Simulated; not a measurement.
A run of the program is set up as follows.

input.yaml

```yaml
crystal:
  lattice:
    - [0.0, 2.223, 2.223]
    - [2.223, 0.0, 2.223]
    - [2.223, 2.223, 0.0]
  atoms:
    - { symbol: Ta, position: [0.0, 0.0, 0.0] }
    - { symbol: C, position: [0.5, 0.5, 0.5] }
hamiltonian:
  xc: pbesol
  pseudopotentials: { kind: paw }
  dispersion: d4
kpoints:
  mp_grid: { grid: [10, 10, 10] }
scf:
  occupations: { method: fermi_dirac, width: 0.05 }
output:
  forces: true
  stress: true
relax:
  f_tol: 0.01
  max_steps: 40
  cell: { stress_tol: 0.05 }
```

Potentials or basis: built-in PAW.

Command:

```console
$ dft run input.yaml --threads 2 --pin off --max-ram 5120MiB --backend cpu --events-out ev --progress --plain --runs-dir out
```

(1) Predict the space group after relaxing (to 0.05 Å).

(2) Estimate the relaxed cell.

## Answers

(1) Fm-3m (No. 225).

(2) a = 3.132 Å, b = 3.132 Å, c = 3.132 Å, α = 60.00°, β = 60.00°, γ = 60.00°.

Timing: the PBEsol+D4 cell relaxation behind this (2 atoms in its input) took 3.9 s on 2 threads of Arm Neoverse V2, with a peak memory of 0.29 GiB. The host was shared, and the program was a development build.
